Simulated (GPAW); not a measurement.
ZrSeS:

```
Zr Se S
1.0
     3.75002    0.00000    0.00000
    -1.87501    3.24762    0.00000
     0.00000    0.00000    6.23482
Zr Se S
1 1 1
Direct
  0.00000 0.00000 0.01251
  0.66667 0.33333 0.75338
  0.33333 0.66667 0.23411
```

The cell comes from a database or a generator and needn't be the stable form of this composition.

Base run:

```yaml
Program: GPAW 26.7.0
Functional: PBEsol
Potentials_or_basis: PAW data sets generated in the run's folder for this functional
Cutoff: 600 eV
Basis: pw
k_mesh: 7 × 7 × 4
Occupations: fermi-dirac, width 0.05 eV
Spin: no spin polarisation
Hubbard_terms: Zr d U = 3 eV
```

Its results: band gap on the k mesh 1.10 eV, indirect (least direct gap 1.82 eV); pressure -0.1 GPa; largest force 0.131 eV/Å.

Q: The run is repeated on the same cell with these changes: hubbard terms from Zr d U = 3 eV to Zr d U = 4 eV. What comes out?

A: Band gap on the k mesh 1.26 eV, indirect (least direct gap 2.05 eV); pressure 0.8 GPa; largest force 0.245 eV/Å.

Caveats: this functional lacks dispersion, which binds the layers, so the pressure and a relaxed spacing across them are unreliable.

A k mesh can miss the band edges.

Two timed runs behind this (PBEsol+U band structure; inputs of 3 atoms) needed 2.1 min of wall time each, on one thread of Arm Neoverse V1. The hosts were shared, so the times are rough.
